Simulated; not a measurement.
KCaF3: K-41 NMR of the central transition

Cell: a Materials Project structure (computed, not necessarily an observed phase).

Space group P2_1/m (No. 11); a = 6.2247, b = 8.8741, c = 6.2726 Å, β = 90.39°.

```
site  Wyckoff  site symmetry       x       y       z
  K1       2e              m  0.0004  0.2500  0.4698
  K3       2e              m  0.5027  0.2500  0.9755
 Ca5       2a             -1  0.0000  0.5000  0.0000
 Ca7       2d             -1  0.5000  0.5000  0.5000
  F9       2e              m  0.0647  0.2500  0.0381
 F11       2e              m  0.4310  0.2500  0.4967
 F13       4f              1  0.3002  0.5232  0.7992
 F17       4f              1  0.7976  0.4576  0.7027
```

One atom of each set is listed.

Method: Kohn–Sham DFT, r2SCAN, plane waves and PAW, scalar-relativistic, 500 eV cutoff, Γ-centred 4×3×4 k-points, Fermi–Dirac smearing 0.02 eV.

K-41 has I = 3/2 and Q = 73.40 mb (Pyykkö 2018); at 21.1 T its Larmor frequency is ν₀ = 23.0 MHz. Only the quadrupole interaction is simulated: positions count from each site's isotropic chemical shift, and J coupling is left out, as are shift anisotropy and dipolar coupling, which fast spinning averages.

(1) Give C_Q, η, the quadrupolar product P_Q = |C_Q|(1 + η²/3)^½, the second-order isotropic shift and the breadth of the pattern (fast magic-angle spinning) for each K site.

Answers

(1) 

| site | first shell | C_Q (MHz) | η | P_Q (MHz) | δ_QIS (ppm) | breadth (kHz) |
| --- | --- | --- | --- | --- | --- | --- |
| K1 | 4 F at 2.67–2.74 Å; also 4 F at 3.08–3.22 Å | -3.30 | 0.77 | 3.61 | -615 | 32.3 |
| K3 | 10 F at 2.74–3.52 Å; also 2 F at 3.79 Å | 2.21 | 0.23 | 2.23 | -235 | 12.3 |

δ_QIS = −(ν_Q²/30ν₀²)[I(I+1) − 3/4](1 + η²/3) × 10⁶ ppm with ν_Q = 3|C_Q|/[2I(2I−1)]; it falls as 1/B₀² in ppm, and the breadth as 1/B₀ in kHz.

The broadest static pattern spans 105 kHz. The table holds for spinning faster than that; slower spinning leaves sidebands.

Time and hardware: the run behind this (20 atoms in its input) needed 49 s of wall time on one thread of AMD EPYC 9R45 (Zen 5). The command was `dft run input.yaml --threads 1 --pin off --max-ram 2560MiB --backend cpu --events-out ev --progress --plain --runs-dir out`. The host was shared with other jobs. The program was a development build.
